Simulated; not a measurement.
Free-standing chains of the atoms of ZrB, named by their start (strip: triangular double chain, ladder: square double chain); atoms and period are relaxed, and energies count from relaxed bulk ZrB (Fm-3m, 14.74 Å³/atom, gap on the mesh 0.00 eV).

These are results of DFT PBE, scalar-relativistic, plane waves, PAW, not measurements.

Cutoff 420 eV, Gaussian smearing of 0.05 eV, energies at zero smearing, symmetry of each start kept, collinear spin where a moment is listed.

```csv
start,atoms,k mesh,excess energy (eV per host atom),period (Å),highest filled level or Fermi level under vacuum (eV),size of the moment (μB per cell)
linear chain,2,1×1×15,3.655,4.163,3.68,0.73
dimerised chain,2,1×1×15,3.655,4.163,3.68,0.73
zigzag chain*,2,1×1×16,2.970,2.894,4.22,0.12
ladder chain,4,1×1×15,2.195,4.355,-,0.00
strip chain,2,1×1×27,2.970,2.831,4.31,0.00
```

Zero in every row: gap on the mesh (eV).

* ends far from its start.

Each run keeps its start's symmetry and one magnetic start, so lower states can exist. Rows stand on unlike meshes and boxes, so starts that end alike can differ by a few hundredths of an eV per atom.

Cost: 5 runs of about 14 core-minutes in all, on Intel Xeon Platinum 8488C (Sapphire Rapids) (shared hosts).